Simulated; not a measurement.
**Relaxation path: ScAg2**

DFT, PBE, PAW with the program's default frozen-core files, scalar-relativistic; a Γ-centred 14×14×14 k mesh, Fermi–Dirac smearing of 0.05 eV, no spin polarisation. The run relaxes shape and atoms at held volume.

Command: `dft run input.yaml --threads 1 --pin off --max-ram 3072MiB --backend cpu --events-out ev --progress --plain --runs-dir out` It took 12 s on 1 thread of AMD EPYC 9R45 96-Core Processor (Zen 5) (shared host), peak memory 0.57 GiB.

```yaml
crystal:
  lattice:
    - [-1.5708168986, 1.5708168986, 3.9629012641]
    - [1.5708168986, -1.5708168986, 3.9629012641]
    - [1.5708168986, 1.5708168986, -3.9629012641]
  atoms:
    - { symbol: Sc, position: [0.0, 0.0, 0.0] }
    - { symbol: Ag, position: [0.66664281, 0.66664281, 0.0] }
    - { symbol: Ag, position: [0.33335719, 0.33335719, 0.0] }
kpoints:
  mp_grid: { grid: [14, 14, 14] }
scf:
  occupations: { method: fermi_dirac, width: 0.05 }
hamiltonian:
  xc: pbe
  pseudopotentials: { kind: paw }
output:
  forces: true
  stress: true
relax:
  f_tol: 0.01
  max_steps: 30
  cell: { stress_tol: 0.23, fix: [volume] }
```

Each step lists its free energy a cell above the last geometry, the pressure, the cell vectors (Å), and Cartesian positions (Å) with forces (eV/Å).

The first step:

```
step 1  dF = 12.93 meV  P = 84.3 GPa
  cell -1.5708 1.5708 3.9629  1.5708 -1.5708 3.9629  1.5708 1.5708 -3.9629
  Sc 0.0000 0.0000 0.0000   0.0000 0.0000 0.0000
  Ag 0.0000 0.0000 5.2837   0.0000 0.0000 -0.0913
  Ag 0.0000 0.0000 2.6421   0.0000 0.0000 0.0913
```

The structure type is held throughout; the real material can change phase at far lower pressure.

The symmetry of the start is kept and no stability test is made, so the end need not be the stable phase.

Where does the relaxation end, and by which steps?

After 3 geometries, with conventional a, b, c = 3.116, 3.116, 8.055 Å, at 13.038 Å³/atom and 84.0 GPa in space group I4/mmm, with a shortest distance of 2.578 Å. The further steps:
```
step 2  dF = 0.02 meV  P = 84.0 GPa
  cell -1.5584 1.5584 4.0263  1.5584 -1.5584 4.0263  1.5584 1.5584 -4.0263
  Sc 0.0000 0.0000 0.0000   0.0000 0.0000 0.0000
  Ag 0.0000 0.0000 5.3645   0.0000 0.0000 -0.0234
  Ag 0.0000 0.0000 2.6882   0.0000 0.0000 0.0234
step 3  dF = 0.00 meV  P = 84.0 GPa
  cell -1.5581 1.5581 4.0277  1.5581 -1.5581 4.0277  1.5581 1.5581 -4.0277
  Sc 0.0000 0.0000 0.0000   0.0000 0.0000 0.0000
  Ag 0.0000 0.0000 5.3654   0.0000 0.0000 0.0024
  Ag 0.0000 0.0000 2.6900   0.0000 0.0000 -0.0024
step 4  dF = 0.01 meV  P = 84.0 GPa  (same geometry on a basis chosen anew; earlier energies don't compare to the last digit)
  cell -1.5581 1.5581 4.0277  1.5581 -1.5581 4.0277  1.5581 1.5581 -4.0277
  Sc 0.0000 0.0000 0.0000   0.0000 0.0000 0.0000
  Ag 0.0000 0.0000 5.3654   0.0000 0.0000 0.0023
  Ag 0.0000 0.0000 2.6900   0.0000 0.0000 -0.0023
```
